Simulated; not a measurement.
TlS: convergence with k mesh

The system is TlS.

```
Tl S
1.0
     2.00133    1.15547    7.30352
    -2.00133    1.15547    7.30352
     0.00000   -2.31094    7.30352
Tl S
2 2
Direct
  0.49640 0.50430 0.49791
  0.99999 0.99938 0.00028
  0.26373 0.26500 0.26713
  0.73174 0.73347 0.74019
```

The cell comes from a database or a generator and needn't be the stable form of this composition.

The cell isn't the ideal one: atoms moved at random, drawn with an rms of 0.05 Å.

```yaml
Program: an electronic-structure code
Task: convergence study
Functional: r2SCAN
Potentials_or_basis: built-in PAW
Cutoff: "500 eV (not typed: the program's choice for these potentials)"
k_mesh: 3 × 3 × 3
Occupations: fermi-dirac, width 0.05 eV
Spin: no spin polarisation
```

These are the settings of the first run; the series varies k mesh, with any setting tied to it.

Hardware: 2 threads of Arm Neoverse V2, on a shared host.

The values tried are 3 × 3 × 3, 4 × 4 × 4, 5 × 5 × 5, 6 × 6 × 6, 7 × 7 × 7, 9 × 9 × 9, 11 × 11 × 11, 13 × 13 × 13, loosest first. From which on does the largest force stay within 0.005 eV/Å of the tightest run that finished?

From 6 × 6 × 6 on.

```
      k mesh  energy less the tightest run, at zero smearing (meV/atom)  pressure (GPa)  largest force (eV/Å)  gap on the mesh (eV)  SCF cycles  CPU time (s)  peak memory (GiB)
   3 × 3 × 3                                                      11.12            0.01                 0.227                 1.317           7           9.7               0.52
   4 × 4 × 4                                                      13.00            0.07                 0.048                 0.000           7            17               0.54
   5 × 5 × 5                                                       4.64            0.04                 0.056                 0.447           7            28               0.57
   6 × 6 × 6                                                       0.86           -0.05                 0.034                 0.000           8            45               0.64
   7 × 7 × 7                                                       0.28           -0.05                 0.033                 0.099           8            70               0.77
   9 × 9 × 9                                                      -0.02           -0.05                 0.033                 0.000           8           140                1.1
11 × 11 × 11                                                      -0.02           -0.05                 0.032                 0.000           8           260                1.7
13 × 13 × 13                                                       0.00           -0.05                 0.032                 0.000           8           420                2.6
```

Against the tightest run, the energy stays within 1 meV/atom from 6 × 6 × 6 on; the pressure stays within 0.1 GPa from 5 × 5 × 5 on; the gap on the mesh stays within 0.01 eV from 9 × 9 × 9 on. Meshes of other sizes hit other points, so gaps and Fermi surfaces needn't settle smoothly. The tightest run that finished is the yardstick and may itself not be fully converged.

Caveat, for the tightest run too: the PAW data sets come from PBE, with cores solved anew for the run's functional, which leaves a small shift of forces and pressure. Spin-orbit coupling is left out, which matters for the levels of Tl.
